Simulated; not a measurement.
## B₂W: one input, then a changed one

The cell comes from COD entry 1510851, which wasn't checked; take it as a given geometry.

First run: DFT, PBE, PAW with the program's default frozen-core files, scalar-relativistic.

Command: `dft run input.yaml --threads 1 --pin off --max-ram 3072MiB --backend cpu --events-out ev --progress --plain --runs-dir out` The run took 26 s on 1 thread of Intel(R) Xeon(R) 6975P-C (Granite Rapids), with other jobs on the host, peak memory 0.46 GiB.

```yaml
crystal:
  lattice:
    - [3.0200014205, 0.0, 0.0]
    - [-1.5100007103, 2.6153979496, 0.0]
    - [0.0, 0.0, 3.05]
  atoms:
    - { symbol: B, position: [0.3333333333, 0.6666666667, 0.5] }
    - { symbol: B, position: [0.6666666667, 0.3333333333, 0.5] }
    - { symbol: W, position: [0.0, 0.0, 0.0] }
kpoints:
  mp_grid: { grid: [14, 14, 12] }
  band_path:
    path:
      - [0.0, 0.0, 0.0]
      - [0.5, 0.0, 0.0]
      - [0.3333333333, 0.3333333333, 0.0]
      - [0.0, 0.0, 0.0]
      - [0.0, 0.0, 0.5]
      - [0.5, 0.0, 0.5]
      - [0.3333333333, 0.3333333333, 0.5]
      - [0.0, 0.0, 0.5]
      - [0.5, 0.0, 0.5]
    npoints: 14
scf:
  occupations: { method: fermi_dirac, width: 0.05 }
hamiltonian:
  xc: pbe
  pseudopotentials: { kind: paw }
output:
  forces: true
  stress: true
  eigenvalues: true
  efg: { contact_densities: true }
  populations: true
  bader: true
  dos: { projected: true, de: 0.2, e_range: [-14, 8] }
  write_density: true
  write_potential: true
  elf: true
  volumetric_format: npy
```

Result: converged; pressure 37.6 GPa; no gap on the k mesh; 6 SCF iterations.

Spin–orbit coupling is left out, though it moves levels of the heavy atoms by tenths of an eV or more.

The input is then changed:

```diff
@@ -24,6 +24,7 @@
 scf:
   occupations: { method: fermi_dirac, width: 0.05 }
+  lower_state_search: light
 hamiltonian:
-  xc: pbe
+  xc: lda
   pseudopotentials: { kind: paw }
 output:
@@ -33,9 +34,3 @@
   efg: { contact_densities: true }
   populations: true
-  bader: true
-  dos: { projected: true, de: 0.2, e_range: [-14, 8] }
-  write_density: true
-  write_potential: true
-  elf: true
-  volumetric_format: npy
```

Q: What does the second run give?

A: It converged; pressure 22.3 GPa; no gap on the k mesh; 6 SCF iterations.
